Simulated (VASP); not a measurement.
Wanted: the native input for a VASP 6.6.1 run.

- Task: single point
- Functional: PBE
- Potentials or basis: VASP PAW PBE potentials, release 64 (Eu, Nb_sv, O)
- Cutoff: 520 eV
- k mesh: 7 × 7 × 7
- Occupations: fermi-dirac, width 0.05 eV
- Spin: collinear spin, ferromagnetic start
- Starting moments: [7.0, 0.0, 0.0, 0.0, 0.0] μB
- Further INCAR settings: ALGO = Normal; EDIFF = 1e-07; NBANDS = 36

The structure of EuNbO3 lies in POSCAR:

```
EuNbO3
1.0
    4.0275300000      0.0000000000      0.0000000000
    0.0000000000      4.0275300000      0.0000000000
    0.0000000000      0.0000000000      4.0275300000
Eu Nb O
1 1 3
Direct
    0.5000000000      0.5000000000      0.5000000000
    0.0000000000      0.0000000000      0.0000000000
    0.0000000000      0.0000000000      0.5000000000
    0.0000000000      0.5000000000      0.0000000000
    0.5000000000      0.0000000000      0.0000000000
```

These files were run (other wordings do the same):

INCAR

```
SYSTEM = EuNbO3
PREC     = Accurate       ! precision mode
ENCUT    = 520            ! plane-wave cutoff, eV
EDIFF    = 1E-7           ! SCF threshold, eV
ISMEAR   = -1             ! smearing method
SIGMA    = 0.05           ! smearing width, eV
LREAL    = .False.        ! projectors in reciprocal space
LASPH    = .True.         ! aspherical terms in the spheres
NELM     = 120            ! most SCF steps
ALGO     = Normal         ! electronic algorithm
ISIF     = 2              ! what is computed and relaxed
LWAVE    = .False.        ! write WAVECAR
LCHARG   = .True.         ! write CHGCAR
ISPIN    = 2              ! spin polarisation
MAGMOM   = 7 0 0 0 0      ! initial moments
LORBIT   = 11             ! projections on sites
LMAXMIX  = 6              ! l up to which the mixer works
GGA      = PE             ! functional
LELF     = .True.         ! ELF
LVHAR    = .True.       
NBANDS   = 36             ! bands
```

KPOINTS

```
regular mesh
0
Gamma
  7 7 7
  0 0 0
```

Potentials or basis: VASP PAW PBE potentials, release 64 (Eu, Nb_sv, O).

The run is started by

```console
$ cat potpaw_PBE.64/Eu/POTCAR potpaw_PBE.64/Nb_sv/POTCAR potpaw_PBE.64/O/POTCAR > POTCAR
$ mpirun -np 1 vasp_std > vasp.out
```

Results of the run:

The pressure is 3.2 GPa. The band gap on the k mesh is none (metal or under the smearing width) and the net moment is 6.90 μB per cell. The site moments are Eu +6.62; Nb -0.01; O -0.01 μB. The valence electrons inside the program's atomic spheres are Eu 14.76; Nb 10.57; O 5.05.

Caveat: spin-orbit coupling is left out, which moves the levels of the heavy elements; the cell was measured hot, at 500 K; a cell with one magnetic atom can't hold antiferromagnetic order, which such compounds often take; without U or exact exchange the f levels are misplaced, which can close gaps and shift moments and volumes.

Wall time 110 s on 1 thread of Intel(R) Xeon(R) Platinum 8488C (Sapphire Rapids), on a shared host, peak memory 0.25 GiB.
